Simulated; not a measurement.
The system is VO2.

```
V O
1.0
     2.93298    0.00000    0.00000
     1.13605    7.27144    0.00000
     1.28528   -0.00142    7.30289
V O
4 8
Cartesian
  2.5254 5.9537 3.5158
  4.0661 3.7692 5.9845
  1.2882 3.5008 1.3184
  2.8289 1.3164 3.7871
  2.5666 4.6100 6.9098
  3.9624 6.8791 2.6753
  2.7877 2.6600 0.3931
  1.3919 0.3909 4.6276
  1.2069 2.1534 2.7788
  2.6041 4.5153 2.1449
  2.7503 2.7547 5.1580
  4.1474 5.1166 4.5241
```

The cell comes from a database or a generator and needn't be the stable form of this composition.

| Quantity | Value |
| --- | --- |
| Program | unnamed code |
| Task | relaxation of cell and atoms |
| Functional | RPBE |
| Potentials or basis | built-in PAW |
| Cutoff | 420 eV (not typed: the program's choice for these potentials) |
| k mesh | 9 × 4 × 4 |
| Occupations | fermi-dirac, width 0.05 eV |
| Spin | collinear spin, ferromagnetic start |
| Starting moments | [2.0, 2.0, 2.0, 2.0, 0.0, 0.0, 0.0, 0.0, 0.0, 0.0, 0.0, 0.0] μB |

At the start: volume 12.98 Å³/atom.

Question: How do energy, volume and symmetry change on relaxing?

Answer: It ends after 10 steps and the volume is 12.52 Å³/atom (-3.5 %); space group I4/m (No. 87, to 0.05 Å); moment 4.00 μB per cell.

The path:
| step | energy change (eV) | largest force (eV/Å) | volume (Å³) |
| --- | --- | --- | --- |
| 1 | 0.0000 | 0.5451 | 155.75 |
| 2 | -0.1175 | 0.5241 | 153.96 |
| 3 | -0.2990 | 0.4040 | 149.57 |
| 4 | -0.3941 | 0.1743 | 151.77 |
| 5 | -0.4306 | 0.1348 | 150.08 |
| 6 | -0.4368 | 0.0278 | 150.43 |
| 7 | -0.4369 | 0.0075 | 150.51 |
| 8 | -0.4250 | 0.0072 | 150.51 |
| 9 | -0.4263 | 0.0023 | 150.25 |
| 10 | -0.4255 | 0.0022 | 150.25 |

Final structure:
```
V O
1.0
     2.87221    0.06452    0.03532
     1.27247    7.26157    0.01780
     1.34656    0.03099    7.24873
V O
4 8
Direct
  0.36389 0.81382 0.45862
  0.82240 0.54136 0.81383
  0.17760 0.45864 0.18617
  0.63611 0.18618 0.54138
  0.20516 0.63903 0.95079
  0.84409 0.95084 0.36097
  0.79484 0.36097 0.04921
  0.15591 0.04916 0.63903
  0.16150 0.29515 0.38199
  0.54338 0.61804 0.29513
  0.45662 0.38196 0.70487
  0.83850 0.70485 0.61801
```

Caveat: the plane-wave basis is chosen anew once the cell has moved, so the energies of steps on either side of that aren't comparable; the pressure holds a Pulay correction of +0.6 GPa for the finite cutoff; the PAW data sets come from PBE, with cores solved anew for the run's functional, which leaves a small shift of forces and pressure.

Time and hardware: the RPBE cell relaxation behind this (12 atoms in its input) took 13 min on 4 threads of Intel Xeon at 2.5 GHz (Skylake/Cascade Lake), with a peak memory of 1.4 GiB. Launch command: `dft run input.yaml --threads 4 --pin off --max-ram 11264MiB --backend cpu --events-out ev --progress --plain --runs-dir out`. The host was shared, and the program was a development build.
